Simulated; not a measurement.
# Structure relaxation of SiGe

The calculation used DFT r2SCAN, scalar-relativistic, plane waves, PAW. Cutoff 500 eV, Γ-centred k mesh, Gaussian smearing, no spin polarisation in the final step.

A relaxed cell is given with its space group left out.

```
CELL_PARAMETERS angstrom
3.90438 0.00000 0.00000
-1.95219 3.38129 0.00000
0.00000 0.00000 6.45368
ATOMIC_POSITIONS crystal
Si 0.66667 0.33333 0.87447
Si 0.33333 0.66667 0.37447
Ge 0.66667 0.33333 0.50053
Ge 0.33333 0.66667 0.00053
```

The zero of energy is the elements' standard structures at the same level; no fitted shifts are applied.

**Question.** What space group does it have?

**Answer.** P6_3mc (No. 186). Conventional cell: a = 3.904 Å, c = 6.454 Å. Si is coordinated by 4 Ge at 2.40–2.41 Å; Ge has 4 Si at 2.40–2.41 Å.

**Question.** How far does it lie from the elements in energy?

**Answer.** 0.026 eV/atom.

**Question.** Is it a metal?

**Answer.** No, the gap on the 12×12×4 mesh is 0.66 eV.

The final run used a 12×12×4 mesh on its 4-atom cell and 0.02 eV smearing.

Cost: 2 runs of about 0.67 core-minutes in all, on Intel Xeon 6975P-C (Granite Rapids) (shared hosts).